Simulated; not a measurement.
The system is EuCd2P2.

```
Eu Cd P
1.0
     4.33973    0.00000    0.00000
    -2.16986    3.75832    0.00000
     0.00000    0.00000    7.13262
Eu Cd P
1 2 2
Direct
  0.00000 0.00000 0.00000
  0.33333 0.66667 0.63841
  0.66667 0.33333 0.36159
  0.33333 0.66667 0.24703
  0.66667 0.33333 0.75297
```

The cell is a database's computed one.

Base run:

```yaml
Program: an electronic-structure code
Functional: PBEsol
Potentials_or_basis: built-in PAW
Cutoff: "420 eV (not typed: the program's choice for these potentials)"
k_mesh: 7 × 7 × 4
Occupations: fermi-dirac, width 0.05 eV
Spin: collinear spin, ferromagnetic start
Starting_moments: "[7.0, 0.0, 0.0, 0.0, 0.0] μB"
Hubbard_terms: Eu f U = 6 eV
```

Its results: band gap on the k mesh 0.34 eV, direct; pressure -2.1 GPa; net moment 7.00 μB per cell; site moments Eu +6.88; Cd -0.00; P -0.03 μB; largest force 0.095 eV/Å.

The run is repeated on the same cell with these changes: hubbard terms from Eu f U = 6 eV to Eu f U = 4 eV. What comes out?

Band gap on the k mesh 0.17 eV, direct; pressure -2.3 GPa; net moment 7.00 μB per cell; site moments Eu +6.86; Cd -0.00; P -0.03 μB; largest force 0.057 eV/Å.

Caveats: the magnetic or orbital state may not be the lowest; odd divisions of the mesh miss points on the zone boundary, where band edges often lie, so the gap on the mesh can be too wide; spin-orbit coupling is left out, which moves the levels of the heavy elements; a cell with one magnetic atom can't hold antiferromagnetic order, which such compounds often take; the PAW data sets come from PBE, with cores solved anew for the run's functional, which leaves a small shift of forces and pressure; the density of states is complete only up to the lowest level of the last band computed.

A k mesh can miss the band edges.

Run times: two timed runs behind this (inputs of 5 atoms) took 28 s of wall time each, on 2 threads of Intel Xeon Platinum 8488C (Sapphire Rapids). Launch command: `dft run input.yaml --threads 2 --pin off --max-ram 5632MiB --backend cpu --events-out ev --progress --plain --runs-dir out`. The hosts were shared with other jobs. The program was a development build.
